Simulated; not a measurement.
## AlAs under changes of volume

One of the cells (22.675 Å³/atom); the others are scaled copies at fixed shape and fractional positions:

```
As Al
1.0
     0.00000    2.83040    2.83040
     2.83040    0.00000    2.83040
     2.83040    2.83040    0.00000
As Al
1 1
Direct
  0.75000 0.75000 0.75000
  0.00000 0.00000 0.00000
```

- Program: an electronic-structure code
- Functional: revPBE0
- Potentials or basis: built-in PAW
- Cutoff: 420 eV (not typed: the program's choice for these potentials)
- k mesh: 4 × 4 × 4
- Occupations: fermi-dirac, width 0.05 eV
- Spin: no spin polarisation

| volume (Å³/atom) | energy over the lowest point (meV/atom) | pressure (GPa) | gap on the mesh (eV) |
| --- | --- | --- | --- |
| 21.314 | ? | ? | ? |
| 21.768 | 24.88 | 5.7 | 2.75 |
| 22.221 | 11.55 | 3.8 | 2.79 |
| 22.675 | 3.42 | 2.0 | 2.82 |
| 23.128 | 0.00 | 0.4 | 2.85 |
| 23.582 | 0.80 | -1.0 | 2.88 |
| 24.035 | 5.42 | -2.3 | 2.91 |

What does the run at 21.314 Å³/atom give?

Energy over the lowest point 43.91 meV/atom; pressure 7.8 GPa; gap on the mesh 2.71 eV.

Worked out: A Birch-Murnaghan fit of order 3 (a polynomial in V^(-2/3)) to the other rows has its minimum at 23.26 Å³/atom with B0 = V·E''(V) = 74 GPa and B' = 4.3. It gives 44.04 meV/atom at 21.314 Å³/atom, against the run's 43.91, and -dE/dV = 7.9 GPa, against 7.8. A straight line through the other rows of the gap, of slope 1.59 eV per unit of ln V, extrapolates to 2.72 eV, against the run's 2.71.

Energies are extrapolated to zero smearing.

Caveats: all runs use coarse meshes; the PAW data sets come from PBE, with cores solved anew for the run's functional, which leaves a small shift of forces and pressure; the thresholds are loose for stress.

A mesh can miss the band edges. Spin-orbit coupling on As is left out.

Timing: 7 timed runs behind this (revPBE0 single point; inputs of 2 atoms) took 4.5 to 4.8 s of wall time each (median 4.7 s), on 2 threads of AMD EPYC 9R45 (Zen 5). Launch command: `dft run input.yaml --threads 2 --pin off --max-ram 5632MiB --backend cpu --events-out ev --progress --plain --runs-dir out`. The hosts were shared with other jobs. The program was a development build.
